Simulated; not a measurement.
**What is wrong with this input? (CoSn$_{2}$)**

Someone meant to compute CoSn$_{2}$ with PBE, plane waves and PAW and wrote this input.

```yaml
crystal:
  lattice:
    - [-3.1825, 3.1825, 2.7285]
    - [3.1825, -3.1825, 2.7285]
    - [3.1825, 3.1825, -2.7285]
  atoms:
    - { symbol: Co, position: [0.25, 0.25, 0.0] }
    - { symbol: Co, position: [0.75, 0.75, 0.0] }
    - { symbol: Sn, position: [0.658, 0.158, 0.816] }
    - { symbol: Sn, position: [0.158, 0.342, 0.5], spin: 2.0 }
    - { symbol: Sn, position: [0.342, 0.842, 0.184] }
    - { symbol: Sn, position: [0.842, 0.658, 0.5] }
basis:
  ecutwfc: 420
kpoints:
  mp_grid: { grid: [8, 8, 8] }
hamiltonian:
  xc: pbe
scf:
  occupations: { method: gaussian, width: 0.1 }
output:
  forces: true
  stress: true
  eigenvalues: true
  populations: true
magnetization:
  spin_polarized: false
```

Command:

```bash
dft run input.yaml --threads 1 --pin off --max-ram 2560MiB --backend cpu --events-out ev --progress --plain --runs-dir out
```

Output, shortened:

```text
Error: inconsistent input (magnetization.spin_polarized): false but per-atom `spin:`, `per_species`, `initial_magnetization`, `magnetic_field`, or `spin_locking` is set
```

Task: Name the fault and the cure.

Result: The fault is starting moments without spin polarisation. Moments need two spin channels. The cure is the moments removed, as this run is meant to be without spin (a magnetic crystal would need spin polarisation switched on instead).

The change to the input:

```diff
 crystal:
   atoms:
-    - { symbol: Sn, position: [0.158, 0.342, 0.5], spin: 2.0 }
+    - { symbol: Sn, position: [0.158, 0.342, 0.5] }
-magnetization:
-  spin_polarized: false
```

Result of the mended run: a pressure of 1.00 GPa, a largest force of 0.855 eV/Å, no gap.

Time of the mended run: 12 s on 1 thread of Intel(R) Xeon(R) 6975P-C (Granite Rapids), on a shared host, peak memory 0.56 GiB.